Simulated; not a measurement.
The following input was run with an electronic-structure code.

```yaml
crystal:
  lattice:
    - [1.6044583616, 0.926334467, 6.0868013997]
    - [-1.6044583616, 0.926334467, 6.0868013997]
    - [0.0, -1.852668934, 6.0868013997]
  atoms:
    - { symbol: K, position: [0.0, 0.0, 0.0] }
    - { symbol: Sc, position: [0.5, 0.5, 0.5] }
    - { symbol: O, position: [0.774196376, 0.774196376, 0.774196376] }
    - { symbol: O, position: [0.225803624, 0.225803624, 0.225803624] }
basis:
  ecutwfc: 420
kpoints:
  mp_grid: { grid: [9, 9, 9] }
hamiltonian:
  xc: pbe
scf:
  occupations: { method: gaussian, width: 0.02 }
output:
  forces: true
  stress: true
  eigenvalues: true
relax:
  adjacent_minimum: "off"
  f_tol: 0.01
  max_steps: 30
  cell: { stress_tol: 0.1, fix: [volume] }
```

Launched with
```bash
dft run input.yaml --threads 1 --pin off --max-ram 2560MiB --backend cpu --events-out ev --progress --plain --runs-dir out
```

Method: DFT PBE, scalar-relativistic, plane waves, PAW.

Part of what the program printed, abridged (final results; tables in files aren't shown):

```
SCF 4 converged in 5 iterations: F = -4814.498129 eV  dr2 = 4.06e-11
SCF converged after 5 iterations
Free energy (F): -4814.498129 eV
Harris-Foulkes:  -4814.498129 eV  (|F-HF|=5.46e-12)
Internal energy: -4814.498129 eV  (E = F + TS)
E sigma→0 (E₀):  -4814.498129 eV
Fermi energy:    9.727372 eV
--- Per-component energies (eV) ---
  E_band       = -205.507064
  E_kinetic    = 871.748729
  E_local      = -1964.256417  (includes V_loc(G=0)·N_el)
  E_nonlocal   = 187.053611
  E_hartree    = 701.167937
  E_xc         = -391.627084
  E_vxc        = -488.438307  (∫ρ·V_xc dr)
  E_paw        = -2051.976375  (= ΣΔE_a)
  E_vpaw       = -213.955515  (= ΣTr[D̂ρ^β])
  E_aug_tail   = 0.004927  (compensation charges beyond the density's cutoff)
  E_ewald      = -2166.613456
  E_smearing   =  0.000000  (= −TS)
--- Forces (eV/Å), atoms counted from 1 ---
  atom   1  K      0.00000000     0.00000000     0.00000000
  atom   2  Sc     0.00000000     0.00000000     0.00000000
  atom   3  O      0.00000000     0.00000000    -0.00217071
  atom   4  O      0.00000000     0.00000000     0.00217071
--- Stress (GPa, compression-positive) ---
        3.133064       0.000000       0.000000
        0.000000       3.133064       0.000000
        0.000000       0.000000       3.234544
  P = ⅓ Tr σ = 3.1669 GPa (31.669 kbar)
--- Band table (eV; the first three rows and the last of 85) ---
  k-point 0: bands = ["-39.2006", "-20.7963", "-18.0098", "-17.6076", "-17.6076", "-8.2782", "-7.5555", "-3.7917", "-3.6349", "-3.6349", "4.9206", "5.9247", "5.9247", "7.6483", "7.8662", "7.8662", "12.6934", "12.8360", "12.8360", "13.2512"]
  k-point 1: bands = ["-39.1936", "-20.7670", "-17.9915", "-17.6774", "-17.6195", "-8.1813", "-7.5672", "-3.8230", "-3.7940", "-3.6728", "5.1023", "5.8574", "5.9937", "7.3954", "7.6747", "7.7327", "12.7692", "13.0262", "13.1336", "13.3620"]
  k-point 2: bands = ["-39.1760", "-20.6915", "-17.9477", "-17.8456", "-17.6496", "-7.9487", "-7.6011", "-4.1977", "-3.8532", "-3.7672", "5.4383", "5.7407", "6.1573", "6.5523", "7.4460", "7.6756", "12.5683", "13.4480", "13.5229", "13.8609"]
  k-point 84: bands = ["-39.1936", "-20.7696", "-17.9849", "-17.6777", "-17.6196", "-8.3670", "-7.3347", "-3.8864", "-3.7942", "-3.6730", "5.4525", "5.6885", "6.0257", "7.2636", "7.4687", "7.6764", "12.6831", "13.0514", "13.3235", "13.6363"]
--- Relaxed structure (3 steps of the walk, 3 accepted, 1 SCFs on fresh bases) ---
  F+E_penalty+E_count = -4814.49812859 eV   max|allowed force component| = 2.171e-3 eV/Å   (the final SCF, on the basis selected at the relaxed cell)
  cell:  # Å, volume = 54.2796 Å³
    - [1.60626139, 0.92737544, 6.07314418]
    - [-1.60626139, 0.92737544, 6.07314418]
    - [0.0, -1.85475089, 6.07314418]
  atoms:
    - { symbol: K, position: [0.0, 0.0, 0.0] }
    - { symbol: Sc, position: [0.50000000, 0.50000000, 0.50000000] }
    - { symbol: O, position: [0.77350710, 0.77350710, 0.77350710] }
    - { symbol: O, position: [0.22649289, 0.22649289, 0.22649289] }
```

The relaxation met its thresholds.

Time: 23 s on 1 thread of Arm Neoverse V1 (shared host), peak memory 0.39 GiB.